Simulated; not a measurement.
# KSbCl6 — Cl-37 nuclear quadrupole resonance

Cell: a computed structure from the Materials Project (it need not be an observed phase), taken as it stands.

```cif
data_KSbCl6
_symmetry_space_group_name_H-M 'C2/c'
_symmetry_Int_Tables_number 15
_cell_length_a 12.0316
_cell_length_b 6.3447
_cell_length_c 11.9472
_cell_angle_alpha 90.000
_cell_angle_beta 100.077
_cell_angle_gamma 90.000
loop_
_atom_site_label
_atom_site_type_symbol
_atom_site_symmetry_multiplicity
_atom_site_Wyckoff_symbol
_atom_site_fract_x
_atom_site_fract_y
_atom_site_fract_z
K K 4 e 0.5000 0.4177 0.7500
Sb Sb 4 c 0.2500 0.7500 0.5000
Cl5 Cl 8 f 0.4197 0.8871 0.6116
Cl9 Cl 8 f 0.7031 0.0907 0.6667
Cl13 Cl 8 f 0.1475 0.9404 0.0337
```

One atom of each set is listed; the run and its k-mesh use a cell of 16 atoms with edges of 6.80, 6.80, 11.95 Å.

Level of theory: DFT, r2SCAN, plane waves and PAW (field gradients read without the response of the frozen cores, which leaves them typically 4 to 6 % off), scalar-relativistic, 500 eV cutoff, Γ-centred 5×5×3 k-points, Fermi–Dirac smearing 0.02 eV.

Cl-37: I = 3/2, Q = -63.93 mb (year-2017 value). Static lattice, zero field.

Problem. Predict the zero-field Cl-37 lines of each site.

Solution. For I = 3/2 there is one line, ν = (|C_Q|/2)(1 + η²/3)^½.

```tsv
site	atoms	V_zz (10²¹ V/m²)	C_Q (MHz)	η	line frequencies (MHz)
Cl5	4	23.7	-36.7	0.09	18.4
Cl9	4	24.0	-37.1	0.13	18.6
Cl13	4	24.1	-37.2	0.11	18.6
```

Problem. And for 35Cl (I = 3/2, Q = -81.12 mb) on Cl13?

Solution. C_Q scales with Q to -47.2 MHz, with lines at 23.7 MHz.

At Cl5, Cl9 and Cl13 V_zz points along its bond to Sb (within 2°) in each case.

Without spin–orbit coupling (the program notes it for Sb) the gradients can shift by some per cent, and by up to a factor of two, as the program warns.

The run behind this (16 atoms in its input) took 76 s of wall time on one thread of Intel Xeon 6975P-C (Granite Rapids), with a peak memory of 1.9 GiB. The command was `dft run input.yaml --threads 1 --pin off --max-ram 3072MiB --backend cpu --events-out ev --progress --plain --runs-dir out`. The host was shared with other jobs. The program was a development build.
